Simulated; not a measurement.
**InSb: random displacements**

The calculation used DFT LDA, scalar-relativistic, plane waves, PAW. Cutoff 350 eV, Γ-centred 4×4×4 k-points, Gaussian smearing of 0.15 eV. The mesh is coarse. Spin–orbit coupling is left out, which matters for the heavy elements here. No spin polarisation. Energies are free energies at this smearing, counted from the undisturbed cell; pressure is positive in compression.

Zero of the scan (as given, not relaxed at this level):

```
In Sb
1.0
     6.47820    0.00000    0.00000
     0.00000   -6.47820    0.00000
     0.00000    0.00000   -6.47820
In Sb
4 4
Direct
  0.00000 0.50000 0.50000
  0.50000 0.00000 0.50000
  0.50000 0.50000 0.00000
  0.00000 0.00000 0.00000
  0.75000 0.75000 0.75000
  0.25000 0.25000 0.75000
  0.25000 0.75000 0.25000
  0.75000 0.25000 0.25000
```

After a displacement of all atoms with no net shift, the run gives ΔE = 7.0 meV/atom; stress (xx, yy, zz, yz, xz, xy; compression positive) (-0.48, -0.46, -0.49, -0.08, 0.28, -0.41) GPa; gap on the mesh 0.04 eV.

```csv
atom,Fx (eV/Å),Fy,Fz
In1,0.360,0.271,-0.222
In2,-0.357,0.232,-0.069
In3,-0.090,0.085,-0.313
In4,-0.064,-0.143,-0.022
Sb5,-0.195,-0.233,-0.002
Sb6,-0.064,-0.112,0.374
Sb7,0.474,-0.049,-0.119
Sb8,-0.065,-0.050,0.373
```

(1) Which displacements (Å, in the unstrained cell) and strain were applied?

## Answers

(1)
```
atom ux uy uz
 In1  -0.02  -0.01   0.04
 In2   0.04  -0.03  -0.02
 In3   0.01  -0.03   0.05
 In4  -0.02   0.02  -0.02
 Sb5   0.04   0.03   0.02
 Sb6  -0.01   0.02  -0.05
 Sb7  -0.03   0.00   0.01
 Sb8  -0.01  -0.01  -0.02
```
The cell is not strained.

Cost: 1 run of about 0.39 core-minutes, on AMD EPYC 9R14 (Zen 4) (shared hosts).